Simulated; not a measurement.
# ZrCl$_{2}$: one input, then a changed one

The geometry is COD entry 1530902, unchecked; take it as a test cell.

First run: DFT, LDA, all-electron LAPW, scalar-relativistic.

Command: `dft run input.yaml --threads 1 --pin off --max-ram 3072MiB --backend cpu --events-out ev --progress --plain --runs-dir out` The run took about 130 s on 1 thread of a shared machine.

```yaml
crystal:
  lattice:
    - [1.691, 0.9762993052, 6.46]
    - [-1.691, 0.9762993052, 6.46]
    - [0.0, -1.9525986104, 6.46]
  atoms:
    - { symbol: Zr, position: [0.0, 0.0, 0.0] }
    - { symbol: Cl, position: [0.421, 0.421, 0.421] }
    - { symbol: Cl, position: [0.246, 0.246, 0.246] }
kpoints:
  mp_grid: { grid: [9, 9, 9] }
scf:
  occupations: { method: fermi_dirac, width: 0.02 }
hamiltonian:
  xc: lda
  pseudopotentials: { kind: all_electron, lapw: { basis_error: 0.001 } }
output:
  forces: true
  stress: true
relax:
  f_tol: 0.005
  max_steps: 80
  cell: {}
```

Result: converged; relaxed volume 20.208 Å³/atom; 35 SCF iterations in all.

The input is then changed:

```diff
@@ -11,7 +11,7 @@
   mp_grid: { grid: [9, 9, 9] }
 scf:
-  occupations: { method: fermi_dirac, width: 0.02 }
+  occupations: { method: cold, width: 0.15 }
 hamiltonian:
-  xc: lda
+  xc: pbe
   pseudopotentials: { kind: all_electron, lapw: { basis_error: 0.001 } }
 output:
```

Predict the outcome of the changed run.

It converged; relaxed volume 25.226 Å³/atom; 83 SCF iterations in all.
